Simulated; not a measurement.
SnSb: frozen-core PAW against all-electron methods

```
CELL_PARAMETERS angstrom
0.00000 3.06500 3.06500
3.06500 0.00000 3.06500
3.06500 3.06500 0.00000
ATOMIC_POSITIONS crystal
Sn 0.00000 0.00000 0.00000
Sb 0.50000 0.50000 0.50000
```

Atoms are numbered in the order listed.

The cell is COD entry 9008724, as deposited and not checked against the literature; nothing was relaxed.

No spin–orbit coupling, which matters for the heavy atoms here.

Methods: DFT, LDA, PAW with the program's default frozen-core files, scalar-relativistic; DFT, LDA, all-electron PAW with datasets made for the crystal, scalar-relativistic; DFT, LDA, all-electron LAPW, scalar-relativistic.

For PAW: a Γ-centred 9×9×9 k mesh, Fermi–Dirac smearing of 0.03 eV, cutoff 420 eV, no spin polarisation; the PAW files were made with PBE, and the program remakes their frozen cores for this functional. The crystal-made all-electron datasets (AE datasets) take a cutoff of 240 eV at this cell. LAPW targets a basis error of 1 meV/atom. The runs share mesh, smearing and spin set-up. Plane-wave (PAW) pressures include the program's estimate of the Pulay term.

Stress and pressure are positive in compression.

Levels count from the Fermi level.

```csv
quantity,PAW,AE datasets,LAPW
pressure (GPa),-2.48,-2.46,-2.45
highest filled level at Γ (eV),-0.753,-0.754,-0.754
lowest empty level at Γ (eV),4.548,4.546,4.546
highest filled level at L (eV),-0.122,-0.122,-0.122
lowest empty level at L (eV),0.946,0.946,0.946
```

PAW's pressure differs from the LAPW value by -0.02 GPa. Datasets made for the crystal and LAPW share parts of one code, so their agreement isn't an independent check.

Cost: 3 timed runs behind this (inputs of 2 atoms) needed 9.2 to 14 s of wall time each, on one thread of Intel Xeon Platinum 8488C (Sapphire Rapids). Launch command: `dft run input.yaml --threads 1 --pin off --max-ram 3072MiB --backend cpu --events-out ev --progress --plain --runs-dir out`. The hosts were shared with other jobs. The program was a development build.
